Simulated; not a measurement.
# Field gradients of Tl₂S from run to run

Cell of run 1: an entry of the Crystallography Open Database (COD; perhaps a calculated or model structure), taken as it stands.

```
CELL_PARAMETERS angstrom
4.05000 0.00000 0.00000
-2.02500 3.50740 0.00000
0.00000 0.00000 6.06333
ATOMIC_POSITIONS crystal
Tl 0.33333 0.66667 0.72580
Tl 0.66667 0.33333 0.27420
S 0.00000 0.00000 0.00000
```

Atoms are numbered from 1 in the order listed; like atoms form one site, named after its first atom.

Relaxed positions (PBE, cell held):

```
CELL_PARAMETERS angstrom
4.05000 0.00000 0.00000
-2.02500 3.50740 0.00000
0.00000 0.00000 6.06333
ATOMIC_POSITIONS crystal
Tl 0.33333 0.66667 0.72121
Tl 0.66667 0.33333 0.27879
S 0.00000 0.00000 0.00000
```

All runs are DFT with the program (plane waves and PAW, scalar-relativistic unless spin–orbit coupling is named, Γ-centred meshes, Fermi–Dirac smearing where given) in this cell.

Run 1: PBE, atoms as given; 420 eV, 9×9×6 k-points, smearing 0.01 eV.
Run 2: r2SCAN, atoms as given; 500 eV, 9×9×6 k-points, smearing 0.05 eV.
Run 3: PBE, atoms relaxed; 420 eV, 9×9×6 k-points, smearing 0.05 eV.
Run 4: r2SCAN, at the relaxed atoms; 500 eV, 9×9×6 k-points, smearing 0.05 eV.
Run 5: r2SCAN, atoms relaxed; 500 eV, 9×9×6 k-points, smearing 0.05 eV.

| run | Tl V_zz (η) | S V_zz (η) |
| --- | --- | --- |
| 1 | -9.66 (0.00) | -1.09 (0.00) |
| 2 | ? | ? |
| 3 | -9.85 (0.00) | -0.32 (0.00) |
| 4 | -10.89 (0.00) | -0.60 (0.00) |
| 5 | -10.78 (0.00) | -0.75 (0.00) |

V_zz in 10²¹ V/m².

Problem. Estimate the row of run 2.

Solution. Tl: -10.49 (0.00); S: -1.13 (0.00). It lies nearest to run 5, from whose tensors on these sites it differs by 0.38 at most (largest principal value of the difference, on S). Taken one at a time, the functional (r2SCAN with its higher cutoff) moves the tensors on these sites by up to 1.04 (largest principal value of the change, on Tl), the positions of the atoms (as given or relaxed) by 0.76 (S). Without a gap such differences can lie within the error of the k-mesh, so this order isn't firm.

Leaving out spin–orbit coupling shifts gradients on Tl by a few per cent in wide-gap crystals, and can shift them far more where the calculated gap is small or absent, as here. In runs 1, 2, 3, 4, 5 there is no gap above 0.1 eV, so the gradients can move by 10 % or more with the k-mesh. Run 1: The values hang on the deposited positions: relaxing the atoms moves V_zz on S from -1.09 to -0.32. Run 2: The values hang on the deposited positions: relaxing the atoms moves V_zz on S from -1.13 to -0.75.

Timing: 5 timed runs behind this (inputs of 3 atoms) took 8.3 to 59 s of wall time each (median 20 s), on one thread of Arm Neoverse V1. Launch command: `dft run input.yaml --threads 1 --pin off --max-ram 3072MiB --backend cpu --events-out ev --progress --plain --runs-dir out`. The hosts were shared with other jobs. The program was a development build.
